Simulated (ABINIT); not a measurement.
Crystal: TiPd.

```xyz
2
Lattice="3.1800 0.0000 0.0000 0.0000 3.1800 0.0000 0.0000 0.0000 3.1800" Properties=species:S:1:pos:R:3 pbc="T T T"
Pd    0.0000    0.0000    0.0000
Ti    1.5900    1.5900    1.5900
```

| Item | Value |
| --- | --- |
| Program | ABINIT 10.8.3 (patched build) |
| Task | relaxation of cell and atoms |
| Functional | PBEsol |
| Potentials or basis | PseudoDojo NC SR PBEsol v0.4.1 standard |
| Cutoff | 1143 eV |
| k mesh | 6 × 6 × 6 |
| Occupations | fermi-dirac, width 0.05 eV |
| Spin | no spin polarisation |

At the start: pressure -7.3 GPa; volume 16.08 Å³/atom.

Where does the relaxation end?

Over 5 steps the energy falls by 17.9 meV/atom and the volume is 15.33 Å³/atom (-4.7 %); space group Pm-3m (No. 221, to 0.05 Å).

Step by step:
```tsv
step	energy change (eV)	largest force (eV/Å)	pressure (GPa)	volume (Å³)
1	0.0000	0.0000	-7.32	32.16
2	-0.0256	0.0000	-4.08	31.44
3	-0.0358	0.0000	0.32	30.60
4	-0.0359	0.0000	-0.01	30.66
5	-0.0359	0.0000	0.00	30.66
```

Final structure:
```
Pd Ti
1.0
     3.12969    0.00000    0.00000
     0.00000    3.12969    0.00000
     0.00000    0.00000    3.12969
Pd Ti
1 1
Direct
  0.00000 0.00000 0.00000
  0.50000 0.50000 0.50000
```

Timing: the PBEsol cell relaxation behind this (2 atoms in its input) needed 48 s (wall time) on 4 MPI ranks of Intel Xeon 6975P-C (Granite Rapids). Command: `mpirun --bind-to none -np 4 abinit run.abi > log 2>&1`. The host was shared with other jobs, which can slow a run.
